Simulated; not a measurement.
Write a Python script for the Python package of the program (0.2.0) that makes a reaction energy of K2SnF6 from KF and SnF4. Use (first run): PBEsol, PAW, cutoff 500 eV, 4×4×4 k-points, Fermi-Dirac smearing of 0.01 eV.

`reaction.py`
```python
"""Reaction energy of K2SnF6 from KF and SnF4, at the given cells."""

from collections import Counter

import dft as az
import numpy as np
from pymatgen.analysis.reaction_calculator import ComputedReaction
from pymatgen.entries.computed_entries import ComputedEntry

PHASES = {
    "K2SnF6 Fm-3m": (
        [(0.0, 4.19862, 4.19862), (4.19862, 0.0, 4.19862), (4.19862, 4.19862, 0.0)],
        [
            ("K", (0.25, 0.25, 0.25)),
            ("K", (0.75, 0.75, 0.75)),
            ("Sn", (0.0, 0.0, 0.0)),
            ("F", (0.76504, 0.23496, 0.23496)),
            ("F", (0.23496, 0.76504, 0.76504)),
            ("F", (0.23496, 0.76504, 0.23496)),
            ("F", (0.76504, 0.23496, 0.76504)),
            ("F", (0.23496, 0.23496, 0.76504)),
            ("F", (0.76504, 0.76504, 0.23496)),
        ],
    ),
    "KF Fm-3m": (
        [(0.0, 2.67185, 2.67185), (2.67185, 0.0, 2.67185), (2.67185, 2.67185, 0.0)],
        [
            ("K", (0.0, 0.0, 0.0)),
            ("F", (0.5, 0.5, 0.5)),
        ],
    ),
    "SnF4 I4/mmm": (
        [(-2.025, 2.025, 3.965), (2.025, -2.025, 3.965), (2.025, 2.025, -3.965)],
        [
            ("Sn", (0.0, 0.0, 0.0)),
            ("F", (0.237, 0.237, 0.0)),
            ("F", (0.763, 0.763, 0.0)),
            ("F", (0.5, 0.0, 0.5)),
            ("F", (0.0, 0.5, 0.5)),
        ],
    ),
}


def build(vectors, sites):
    crystal = az.Crystal(lattice=az.Lattice.of(vectors))
    for symbol, position in sites:
        crystal = crystal.atom(symbol, position)
    return crystal


def run_phase(name, crystal):
    calc = (
        crystal.calculation()
        .functional(az.Functional.PBESOL)
        .basis(500)
        .kpoints(spacing=0.36)
        .occupations("fermi_dirac", width=0.01)
        .stress()
    )
    return calc.run(threads=1)


def counts(outcome):
    return Counter(site.symbol for site in outcome.lattice.sites)


def volume_per_atom(outcome):
    return abs(np.linalg.det(outcome.lattice.cell_ang)) / len(outcome.lattice.sites)


def main() -> None:
    phases = {name: build(*cell) for name, cell in PHASES.items()}

    done = {}
    for name, crystal in phases.items():
        done[name] = run_phase(name, crystal)
        print(f"{name}: {done[name].report['energy_sigma0_ev']:.4f} eV, {len(done[name].lattice.sites)} atoms")

    entry = {name: ComputedEntry(dict(counts(o)), o.report["energy_sigma0_ev"]) for name, o in done.items()}
    reaction = ComputedReaction([entry["KF Fm-3m"], entry["SnF4 I4/mmm"]], [entry["K2SnF6 Fm-3m"]])
    reaction.normalize_to(entry["K2SnF6 Fm-3m"].composition.reduced_composition)
    print(reaction)
    print("energy per formula unit of the product:", round(reaction.calculated_reaction_energy, 4), "eV")
    for name, o in done.items():
        print(f"  {name:18s} {volume_per_atom(o):7.3f} A^3/atom")


if __name__ == "__main__":
    main()
```

```console
$ python reaction.py
K2SnF6 Fm-3m: -13792.1261 eV, 9 atoms
KF Fm-3m: -2319.1091 eV, 2 atoms
SnF4 I4/mmm: -9152.2243 eV, 5 atoms
2 KF + SnF4 -> K2SnF6
energy per formula unit of the product: -1.6836 eV
  K2SnF6 Fm-3m        16.448 A^3/atom
  KF Fm-3m            19.074 A^3/atom
  SnF4 I4/mmm         13.007 A^3/atom
```

Absolute energies stand on the zero of these potentials, so only differences at equal settings mean something. The cells come from databases of deposited and of computed structures, and not all need be stable phases. The reactants and the product are the structures named, not necessarily the lowest of each compound, so sign and change of volume hang on that choice. A semilocal functional's error on such energies is often 0.05 to 0.1 eV an atom, and 0.1 to 0.3 eV against gases such as O2 or F2. Timing: 12 s on 1 thread of Arm Neoverse V1, with other jobs on the host, peak memory 0.61 GiB.

(Lines on the test bed's own set-up are left out of the output.)
